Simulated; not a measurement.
# NiI2 (R-3m): a series of runs, part 2 of 2

## 4. Single point, PBE, collinear spin, ferromagnetic start

The input, input.yaml:

```yaml
crystal:
  lattice:
    - [1.946, 1.1235236238, 6.5446666667]
    - [-1.946, 1.1235236238, 6.5446666667]
    - [0.0, -2.2470472477, 6.5446666667]
  atoms:
    - { symbol: I, position: [0.75, 0.75, 0.75] }
    - { symbol: I, position: [0.25, 0.25, 0.25] }
    - { symbol: Ni, position: [0.0, 0.0, 0.0], spin: 0.8 }
hamiltonian:
  xc: pbe
  pseudopotentials: { kind: paw }
magnetization:
  spin_polarized: true
  initial_magnetization: 0.8
  spin_locking: { lock_magnetization: hard }
kpoints:
  mp_grid: { grid: [7, 7, 7] }
scf:
  occupations: { method: fermi_dirac, width: 0.05 }
  lower_state_search: "off"
output:
  forces: true
  stress: true
  eigenvalues: true
```

Potentials or basis: built-in PAW.

Launch:

```bash
$ dft run input.yaml --threads 2 --pin off --max-ram 5632MiB --backend cpu --events-out ev --progress --plain --runs-dir out
```

What it wrote:

```text
Warning: output.stress: scf.convergence.dr2_threshold = 1e-7 eV (the SCF's general default) is looser than the 3e-10 eV advised for a printed stress (1e-10 eV for each atom of the cell: 3). What an SCF threshold leaves in a stress goes as its square root, and in the free energy as the threshold itself, and one threshold admits the most on a small cell: of the crystals measured, under no hybrid functional and no lock of the moments, on runs that ended without the residual-converged pass, on stresses that held no estimate of that error, the worst erred by over 100 MPa in a component at 1e-7 eV an atom and by under 5 at 1e-10. Set scf.convergence.dr2_threshold to 3e-10 eV or tighter. The threshold is an SCF's pass mark: one that does not reach it within its budget of iterations ends unconverged, or closes short of it on a stop that the run arms, and scf.convergence.dr2_threshold's page says what that costs each kind of run
Warning: RAYON_NUM_THREADS=2 ignored (pool sized by the plan → 2); use --threads N
basis.fft_grid_basis auto: the FFT boxes are laid along the combinations [[1, 0, -1], [0, 1, -1], [0, 0, 1]] of the cell's own vectors, 3.892, 3.892 and 6.920 Å long. The dense box has 27×27×48 points. Along the cell's own vectors, as sized, it would have 48×48×48, 3.16 times as many. Of the 12 symmetry operations that the crystal satisfies within crystal.symmetry.tolerance (time reversal apart; of a slab, those that keep its plane) the dense box along the cell's own vectors carries 12, and the one as laid loses 8 of those. basis.fft_grid_basis: typed keeps the cell's own vectors: state it where this run's energies or levels are differenced outside the engine with another run's, or held beside a run that keeps those vectors.
Engine: dft, aarch64-unknown-linux-gnu
Pseudopotentials: kind: paw
Pseudopotential: I, paw, valence charge 17, recommended cutoff 420 eV (normal), I.paw
Pseudopotential: Ni, paw, valence charge 18, recommended cutoff 420 eV (normal), Ni.paw
Functional definition: PBE
  parameter kappa = 0.804
  parameter beta = 0.06672455060314922
  exchange = pbe_x(kappa = kappa, mu = beta*pi^2/3)
  correlation = pbe_c(beta = beta)
Crystal: 3 atoms, lattice volume = 85.855 Å³
Basis set: ecut = 420 eV, 1713 PW (Γ), FFT grids on a1−a3, a2−a3, a3, exchange–correlation on 54×54×96 points (8 copies of the dense FFT grid, shifted against one another)
Bands: 32, of which v1, the nominal top of the filled ones, is band 26 counted from 1 (25 counted from 0)
Symmetry: 12 space group operations
Space group: R-3m (ITA 166), of the structure as read, at distance tolerance 4.4e-5 Å
Magnetic group: BNS 166.97 (UNI 1327), of the structure as read, at distance tolerance 4.4e-5 Å
k-points: 44 of 343
Non-local potential: I, projectors of the file, l = 0: 2, l = 1: 2, l = 2: 2, l = 3: 2
Non-local potential: Ni, projectors of the file, l = 0: 3, l = 1: 2, l = 2: 3, l = 3: 1
PAW form: soft (Blöchl's): semilocal exchange-correlation on the pseudo side does not see the compensation charge
PAW one-centre angular grid: I, 590 points (default); XC on 64 Gauss nodes
[... 14 lines left out ...]
SCF iter   8: F=—  HF=-20865.562959 eV  |F-HF|=—  |Δ(HF+E_count)|=   4.86e-2  Δρ=1.47e-3 (↑1.47e-3 ↓6.90e-4)  dr2=1.62e-3  dr2_m=6.97e-4  M=0.800 μB ∫|m|=0.838 μB  β_m=0.77  ethr=1.11e-3  ⟨swp⟩=2.4  Hψ=3896  notcnv=0  defer=88
SCF iter   9: F=—  HF=-20865.564571 eV  |F-HF|=—  |Δ(HF+E_count)|=   1.61e-3  Δρ=1.92e-3 (↑1.92e-3 ↓1.50e-3)  dr2=1.13e-2  dr2_m=4.83e-5  M=0.800 μB ∫|m|=0.839 μB  β_m=0.77  ethr=3.11e-6  ⟨swp⟩=2.1  Hψ=3930  notcnv=0  defer=89
SCF iter  10: F=—  HF=-20865.563726 eV  |F-HF|=—  |Δ(HF+E_count)|=   8.45e-4  Δρ=1.95e-4 (↑1.95e-4 ↓1.62e-4)  dr2=1.50e-4  dr2_m=8.04e-7  M=0.800 μB ∫|m|=0.842 μB  β_m=0.83  ethr=3.11e-6  ⟨swp⟩=2.0  Hψ=3488  notcnv=0  defer=88
SCF iter  11: F=—  HF=-20865.563731 eV  |F-HF|=—  |Δ(HF+E_count)|=   5.68e-6  Δρ=2.85e-5 (↑2.69e-5 ↓2.85e-5)  dr2=4.23e-6  dr2_m=1.64e-8  M=0.800 μB ∫|m|=0.843 μB  β_m=0.91  ethr=2.88e-7  ⟨swp⟩=1.6  Hψ=2954  notcnv=0  defer=88
SCF iter  12: F=—  HF=-20865.563736 eV  |F-HF|=—  |Δ(HF+E_count)|=   5.02e-6  Δρ=1.42e-5 (↑1.42e-5 ↓1.23e-5)  dr2=6.27e-7  dr2_m=2.90e-8  M=0.800 μB ∫|m|=0.843 μB  β_m=0.96  ethr=8.13e-9  ⟨swp⟩=2.0  Hψ=3771  notcnv=0  defer=88
SCF iter  13: F=—  HF=-20865.563737 eV  |F-HF|=—  |Δ(HF+E_count)|=   7.74e-7  Δρ=7.81e-6 (↑7.47e-6 ↓7.81e-6)  dr2=1.67e-7  dr2_m=1.69e-9  M=0.800 μB ∫|m|=0.843 μB  β_m=0.94  ethr=1.20e-9  ⟨swp⟩=2.0  Hψ=4897  notcnv=0  defer=88
SCF iter  14: F=—  HF=-20865.563737 eV  |F-HF|=—  |Δ(HF+E_count)|=   8.89e-8  Δρ=1.46e-5 (↑6.07e-6 ↓1.46e-5)  dr2=3.40e-7  dr2_m=1.53e-8  M=0.800 μB ∫|m|=0.843 μB  β_m=0.76  ethr=1.92e-10  ⟨swp⟩=12.9  Hψ=14461  notcnv=0
iter 15 met the thresholds in force, and the SCF goes on: an eigenvalue changes by 0.51 meV, over its tolerance of 0.50 meV (output.eigenvalues, Limitations)
SCF iter  15: F=-20865.563737 eV  HF=-20865.563737 eV  |F-HF|=2.87e-9  |Δ(HF+E_count)|=   2.41e-8  Δρ=2.74e-6 (↑1.16e-6 ↓2.74e-6)  dr2=1.14e-8  dr2_m=2.08e-9  M=0.800 μB ∫|m|=0.843 μB  β_m=0.86  ethr=1.92e-10  ⟨swp⟩=3.0  Hψ=9643  notcnv=0
SCF iter  16: F=-20865.563737 eV  HF=-20865.563737 eV  |F-HF|=4.77e-10  |Δ(HF+E_count)|=   2.74e-9  Δρ=7.34e-7 (↑5.79e-7 ↓7.34e-7)  dr2=1.28e-9  dr2_m=2.09e-10  M=0.800 μB ∫|m|=0.843 μB  ethr=2.18e-11  ⟨swp⟩=2.0  Hψ=7889  notcnv=0
SCF 1 converged in 16 iterations: F = -20865.563737 eV  dr2 = 1.28e-9
SCF converged after 16 iterations
Stability checked in part: among states of this total moment the steps that led to this state did not find it unstable. No probe was made; neither looks for a lower state of another moment (fixed_total_moment; see scf.lower_state_search)
an eigenvalue changed by more than its tolerance at an iteration that met the thresholds in force, so the SCF went on 1 time: the last check found none over its tolerance
Magnetization: 0.8000 μB (26.4000 up, 25.6000 down)
Absolute magnetization: 0.8427 μB (∫|ρ↑−ρ↓|, with the PAW one-centre terms)
Spin contamination: 0.0239 ħ² per cell (⟨S²⟩ above its minimum at these occupations)
Per-site moments (μB) at R_I (Å): [(0.049778430954619285, 1.1465914209511607), (0.04977843095461923, 1.1465914209511603), (0.6470265802502689, 1.1465914209511603)]
Free energy (F): -20865.563737 eV
Harris-Foulkes:  -20865.563737 eV  (|F-HF|=4.77e-10)
Internal energy: -20865.524322 eV  (E = F + TS)
E sigma→0 (E₀):  -20865.544029 eV
Entropy (-TS):   -0.039416 eV (-13.139 meV/atom)
Fermi energy:    8.627554 (↑ 8.450211, ↓ 8.804898) eV
--- Per-component energies (eV) ---
  E_band       = -1139.905525
  E_kinetic    = 657.399275
  E_local      = -9024.089266  (includes V_loc(G=0)·N_el)
  E_nonlocal   = 463.543619
  E_hartree    = 4248.242324
  E_xc         = -337.711763
  E_vxc        = -362.246270  (∫ρ·V_xc dr)
  E_paw        = -11269.234935  (= ΣΔE_a)
  E_vpaw       = -1370.996512  (= ΣTr[D̂ρ^β])
  E_aug_tail   = 0.000492  (compensation charges beyond the density's cutoff)
  E_ewald      = -5603.674067
  E_smearing   = -0.039416  (= −TS)
  E_closure    = 0.000000  (closes the sum)
  Σ components = -20865.563737   (vs F -20865.563737, Δ=0.00e0)
--- Forces (eV/Å), atoms counted from 1 ---
  atom   1  I      0.00000000     0.00000000    -0.80852643
  atom   2  I      0.00000000    -0.00000000     0.80852643
  atom   3  Ni     0.00000000    -0.00000000     0.00000000
  max |Σ_I F_I| component: 2.22e-16 eV/Å
--- Stress (GPa, compression-positive) ---
       -1.239739      -0.000000       0.000000
       -0.000000      -1.239739       0.000000
        0.000000       0.000000      -3.601411
  P = ⅓ Tr σ = -2.0270 GPa (-20.270 kbar)
--- Band table (eV; the first three rows and the last of 88) ---
  k-point 0 ↑: bands = ["-94.5628", "-55.0173", "-54.9525", "-54.9525", "-36.6572", "-36.6572", "-36.6571", "-36.6571", "-36.6523", "-36.6523", "-36.6521", "-36.6514", "-36.6510", "-36.6510", "-5.2264", "-4.2544", "3.1465", "5.6886", "5.6886", "7.0347", "7.0347", "7.1620", "7.6404", "7.8321", "7.8321", "8.7126", "8.7126", "12.0255", "13.0164", "14.9614", "14.9614", "16.7156"]
  k-point 1 ↑: bands = ["-94.5628", "-55.0173", "-54.9525", "-54.9525", "-36.6571", "-36.6571", "-36.6567", "-36.6567", "-36.6523", "-36.6522", "-36.6518", "-36.6512", "-36.6512", "-36.6511", "-5.0721", "-4.1793", "3.3744", "5.4300", "5.6811", "6.3973", "6.8745", "7.0851", "7.2859", "7.5084", "7.7926", "8.3436", "8.5471", "12.8087", "13.6980", "14.5912", "15.4793", "16.0624"]
  k-point 2 ↑: bands = ["-94.5627", "-55.0172", "-54.9527", "-54.9525", "-36.6571", "-36.6570", "-36.6558", "-36.6557", "-36.6524", "-36.6521", "-36.6517", "-36.6513", "-36.6512", "-36.6508", "-4.6678", "-4.0178", "3.9344", "4.7338", "4.9272", "5.6359", "6.3879", "6.6225", "7.0277", "7.4664", "7.5510", "8.2047", "8.3637", "12.4222", "13.9706", "15.0668", "15.6877", "16.2346"]
  k-point 43 ↓: bands = ["-93.7770", "-54.2183", "-54.2018", "-54.2017", "-36.6463", "-36.6463", "-36.6460", "-36.6459", "-36.6412", "-36.6410", "-36.6407", "-36.6406", "-36.6395", "-36.6395", "-4.7481", "-4.4826", "4.5034", "5.2649", "6.2640", "6.3203", "6.5938", "7.0729", "7.4783", "7.8229", "7.9669", "8.8489", "9.3027", "13.4465", "14.2925", "15.2584", "15.6430", "15.7447"]
```

Wall time 11 s (2 threads of Arm Neoverse V2, shared host); peak memory 0.47 GiB.

Results:

```yaml
Free_energy: -20865.5637 eV
Pressure: -2.0 GPa
Largest_force: 0.809 eV/Å
Net_moment: 0.80 μB per cell
Absolute_moment: 0.84 μB per cell
Site_moments: I +0.05; Ni +0.65 μB
```

Forces in eV/Å, atoms in the order of the input:
```
I    0.000  0.000 -0.809
I    0.000  0.000  0.809
Ni   0.000  0.000  0.000
```

Stress tensor (GPa, compression positive):
```
-1.24  0.00  0.00
 0.00 -1.24  0.00
 0.00  0.00 -3.60
```

Caveat: the total moment is fixed, so each spin has its own Fermi level; the thresholds are loose for stress.

## 5. Single point, PBE, collinear spin, ferromagnetic start

input.yaml, as its differences from that of step 4:

```diff
@@ -8,3 +8,3 @@
     - { symbol: I, position: [0.25, 0.25, 0.25] }
-    - { symbol: Ni, position: [0.0, 0.0, 0.0], spin: 0.8 }
+    - { symbol: Ni, position: [0.0, 0.0, 0.0], spin: 1.0 }
 hamiltonian:
@@ -14,3 +14,3 @@
   spin_polarized: true
-  initial_magnetization: 0.8
+  initial_magnetization: 1.0
   spin_locking: { lock_magnetization: hard }
```

Launch:

```bash
$ dft run input.yaml --threads 2 --pin off --max-ram 5632MiB --backend cpu --events-out ev --progress --plain --runs-dir out
```

Wall time 8.8 s (2 threads of Arm Neoverse V2, shared host); peak memory 0.47 GiB.

It converged, with:

```yaml
Free_energy: -20865.6013 eV
Pressure: -1.8 GPa
Largest_force: 0.795 eV/Å
Net_moment: 1.00 μB per cell
Absolute_moment: 1.05 μB per cell
Site_moments: I +0.07; Ni +0.79 μB
```

Forces on the atoms (eV/Å):
```
I    0.000  0.000 -0.795
I    0.000  0.000  0.795
Ni   0.000  0.000  0.000
```

Stress tensor (GPa, compression positive):
```
-1.03  0.00  0.00
 0.00 -1.03  0.00
 0.00  0.00 -3.31
```

Caveat: the total moment is fixed, so each spin has its own Fermi level; the thresholds are loose for stress. Spin-orbit coupling is left out, which matters for the levels of I.

## 6. The runs side by side

| fixed moment (μB) | pressure (GPa) | moment (μB) | largest force (eV/Å) |
| --- | --- | --- | --- |
| 0.2 | -2.4 | 0.20 | 0.85 |
| 0.5 | -2.3 | 0.50 | 0.83 |
| 0.8 | -2.0 | 0.80 | 0.81 |
| 1.0 | -1.8 | 1.00 | 0.80 |

Alike in all rows: task single point; level PBE; potentials or basis built-in PAW; spin collinear, ferromagnetic start; cell as given; k mesh 7 × 7 × 7; cutoff (eV) 420; smearing fermi-dirac 0.05 eV.

Caveats: the total moment is fixed, so each spin has its own Fermi level; the thresholds are loose for stress.

Absolute energies hang on the potentials; compare differences alone.
